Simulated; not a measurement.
The cell is a 4-atom cell of NaCoO2 (R3m) from a materials database; cell and atoms were relaxed with r2SCAN. Space group R3m (No. 160), trigonal; conventional cell a = 2.865 Å, c = 15.867 Å, 9.40 Å³ an atom. Na is surrounded by 6 O at 2.30–2.37 Å; Co is surrounded by 6 O at 1.93 Å; O is surrounded by 3 Co at 1.93 Å and 3 Na at 2.37 Å; O is surrounded by 3 Co at 1.93 Å and 3 Na at 2.30 Å.

```cif
data_structure
_symmetry_space_group_name_H-M 'P 1'
_symmetry_Int_Tables_number 1
_cell_length_a 5.5417
_cell_length_b 5.5417
_cell_length_c 5.5417
_cell_angle_alpha 29.963
_cell_angle_beta 29.963
_cell_angle_gamma 29.963
_cell_volume 37.60
loop_
_atom_site_label
_atom_site_type_symbol
_atom_site_fract_x
_atom_site_fract_y
_atom_site_fract_z
_atom_site_occupancy
Na1 Na 0.16925 0.16925 0.16925 1
Co1 Co 0.99932 0.99932 0.99932 1
O1 O 0.39559 0.39559 0.39559 1
O2 O 0.60348 0.60348 0.60348 1
```

The questions ask for values computed with an electronic-structure code on this geometry. The values are computed, spin-unpolarised, and not measurements.

Given (10×10×10 mesh): With LDA the valence top lies at k = (0.323, -1/2, -1/2) and the conduction bottom at k = (0.161, 0.422, 0.422), 0.73 eV higher; the smallest vertical gap, at k = (0.161, 0.422, 0.422), is 0.78 eV.

Question: Estimate the gap with r2SCAN on 10×10×10.

Answer: With r2SCAN the valence top lies at k = (0.323, -1/2, -1/2) and the conduction bottom at k = (0.161, 0.422, 0.422), 1.77 eV higher; the smallest vertical gap, at k = (0.161, 0.422, 0.422), is 1.85 eV. The gap differs by +1.04 eV from LDA's.

Question: How does the gap change from LDA to HSE06 (8×8×8)?

Answer: With HSE06 the valence top lies at k = (0.323, -1/2, -1/2) and the conduction bottom at k = (0.161, 0.422, 0.422), 4.08 eV higher; the smallest vertical gap, at k = (1/4, -1/2, -1/2), is 4.22 eV. The gap differs by +3.35 eV from LDA's.

Question: What does DDH-PBE0 give for the gap (8×8×8 mesh)?

Answer: With DDH-PBE0 the valence top lies at k = (0.323, -1/2, -1/2) and the conduction bottom at k = (0.161, 0.422, 0.422), 3.04 eV higher; the smallest vertical gap, at k = (1/4, -1/2, -1/2), is 3.14 eV. The share of exact exchange is 0.136. The gap differs by +2.31 eV from LDA's.

Where an edge lies off the special points, it is a point of the mesh or the k point where a search put PBE's edge or least direct gap, reused for the other functionals, whose own edges may lie a little apart.

Coordinates of k points refer to the reciprocal vectors of the primitive cell of the runs.

PBE's own run along the path (1.03 eV) came before the search for the edges and missed one, so it isn't listed. Set aside, since their points miss a band edge that the other levels read or their mesh is too coarse: LC-ωPBE.

Time and hardware: 8 timed runs behind this (inputs of 4 atoms) took 1.8 s to 2.1 min of wall time each (median 11 s), on 2 threads of AMD EPYC 9R45 (Zen 5). Among them: LDA single point, 1.8 s; PBE band structure, 2.2 s; r2SCAN single point, 4 s; PBE relaxation, 8.2 s; r2SCAN relaxation, 15 s; HSE06 single point, 2.1 min. Launch command: `dft run input.yaml --threads 2 --pin off --max-ram 2211MiB --backend cpu --events-out ev --progress --plain --runs-dir out`. The times give a sense of scale, and aren't a controlled comparison. The hosts were shared, so the times are rough. The program was a development build.
